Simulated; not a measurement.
# MnCoGe (P6_3/mmc): equation of state

The task here is to estimate one member of a computed series from the others.

Method: DFT PBE, scalar-relativistic, plane waves, PAW.

Spin polarisation is switched off on purpose; where the compound carries moments, volume, stiffness and gap are then not the real material's.

## Starting point

The structure is hexagonal, space group P6_3/mmc (No. 194). Conventional cell: a = 4.063 Å, b = 4.063 Å, c = 4.926 Å, α = 90.00°, β = 90.00°, γ = 120.00°. Mn (site symmetry -3m) is surrounded by 2 Mn at 2.46 Å and 6 Co at 2.65 Å and 6 Ge at 2.65 Å. Co (site symmetry -6m2) is surrounded by 5 Ge at 2.35 to 2.46 Å and 6 Mn at 2.65 Å. Ge (site symmetry -6m2) is surrounded by 5 Co at 2.35 to 2.46 Å and 6 Mn at 2.65 Å.

Structure file:

```xyz
6
Lattice="4.0632 0.0000 0.0000 -2.0316 3.5188 0.0000 0.0000 0.0000 4.9257" Properties=species:S:1:pos:R:3 pbc="T T T"
Mn    0.0000    0.0000    0.0000
Mn    0.0000    0.0000    2.4629
Co    0.0000    2.3459    3.6943
Co    2.0316    1.1729    1.2314
Ge    2.0316    1.1729    3.6943
Ge    0.0000    2.3459    1.2314
```

This cell comes from an earlier session at PBE: 11.738 Å³/atom at 0.00 GPa, on a 12×12×8 mesh.

Volume factors to run: 0.980, 1.020, 0.960, 1.040.

The first run:

Contents of input.yaml:

```yaml
crystal:
  lattice:
    - [4.0358925867, 0.0, 0.0]
    - [-2.0179462933, 3.495185507, 0.0]
    - [0.0, 0.0, 4.8926682465]
  atoms:
    - { symbol: Mn, position: [0.0, 0.0, 0.0] }
    - { symbol: Mn, position: [0.0, 0.0, 0.5] }
    - { symbol: Co, position: [0.3333333333, 0.6666666667, 0.75] }
    - { symbol: Co, position: [0.6666666667, 0.3333333333, 0.25] }
    - { symbol: Ge, position: [0.6666666667, 0.3333333333, 0.75] }
    - { symbol: Ge, position: [0.3333333333, 0.6666666667, 0.25] }
basis:
  ecutwfc: 420
  ecutrho_ratio: 4
kpoints:
  mp_grid: { grid: [12, 12, 8] }
hamiltonian:
  xc: pbe
scf:
  occupations: { method: gaussian, width: 0.05 }
output:
  forces: true
  stress: true
  eigenvalues: true
relax:
  f_tol: 0.01
  max_steps: 40
  cell: { stress_tol: 0.1, fix: [volume] }
```

The run is started by

```sh
> dft run input.yaml --threads 1 --pin off --max-ram 2560MiB --backend cpu --events-out ev --progress --plain --runs-dir out
```

Among the steps run: Volume × 0.980; At 1.020 of the relaxed volume; Scaling the volume by 0.960; At 1.040 of the relaxed volume.

One table of the session follows, with a row left open; its other results are not shown here.

It belongs to the step «Energy and pressure against volume». 

| volume (Å³/atom) | energy (meV/atom) | pressure (GPa) |
| --- | --- | --- |
| 11.268 | 13.37 | 9.55 |
| 11.503 | 3.20 | 4.51 |
| 11.738 | 0.00 | 0.00 |
| 11.972 | ? | ? |
| 12.207 | 11.67 | -7.61 |

**Question.** Estimate the row for volume (Å³/atom) = 11.972.

Worked estimate for «energy (meV/atom)». A straight line through the neighbours (11.738, 0.00) and (12.207, 11.67) gives 0.00 + (11.67 − 0.00) × (11.972 − 11.738) / (12.207 − 11.738) = 5.82; a parabola fitted to 3 rows on both sides gives 2.82.

As computed: energy (meV/atom): 3.05; pressure (GPa): -4.02. In «energy (meV/atom)» the line misses by +2.77 and the parabola by -0.23.

Cost: 5 of the runs behind this (inputs of 6 atoms) took 98 s to 3.3 min of wall time each (median 1.7 min), on one thread of Arm Neoverse V1. The hosts were shared with other jobs. The program was a development build.
